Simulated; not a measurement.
LuN:

```
Lu N
1.0
     0.00000    2.38300    2.38300
     2.38300    0.00000    2.38300
     2.38300    2.38300    0.00000
Lu N
1 1
Direct
  0.00000 0.00000 0.00000
  0.50000 0.50000 0.50000
```

* Program: an electronic-structure code
* Task: relaxation of cell and atoms
* Functional: PBEsol0
* Potentials or basis: built-in PAW
* Cutoff: 420 eV (not typed: the program's choice for these potentials)
* k mesh: 5 × 5 × 5
* Occupations: fermi-dirac, width 0.05 eV
* Spin: no spin polarisation

At the start: volume 13.53 Å³/atom.

Task: Where does the relaxation end?

Result: It ends after 7 steps and the volume is 13.16 Å³/atom (-2.7 %); space group Fm-3m (No. 225, to 0.05 Å).

Step by step:
```csv
step,energy change (eV),largest force (eV/Å),volume (Å³)
1,0.0000,0.0000,27.06
2,-0.0065,0.0000,25.75
3,-0.0135,0.0000,26.36
4,-0.0136,0.0000,26.33
5,-0.0123,0.0000,26.33
6,-0.0123,0.0000,26.33
7,-0.0123,0.0000,26.33
```

Final structure:
```
Lu N
1.0
     0.00000    2.36111    2.36111
     2.36111    0.00000    2.36111
     2.36111    2.36111    0.00000
Lu N
1 1
Direct
  0.00000 0.00000 0.00000
  0.50000 0.50000 0.50000
```

Caveat: the k mesh is coarse (spacing up to 0.46 Å⁻¹), so the values aren't converged, least of all with exact exchange; the plane-wave basis is chosen anew once the cell has moved, so the energies of steps on either side of that aren't comparable; the pressure holds a Pulay correction of +0.4 GPa for the finite cutoff; the PAW data sets come from PBE, with cores solved anew for the run's functional, which leaves a small shift of forces and pressure.

A run of the PBEsol0 cell relaxation behind this (2 atoms in its input) needed 76 s of wall time on 2 threads of Arm Neoverse V1, with a peak memory of 0.67 GiB. Launch command: `dft run input.yaml --threads 2 --pin off --max-ram 5632MiB --backend cpu --events-out ev --progress --plain --runs-dir out`. The host was shared, so the time is rough. The program was a development build.
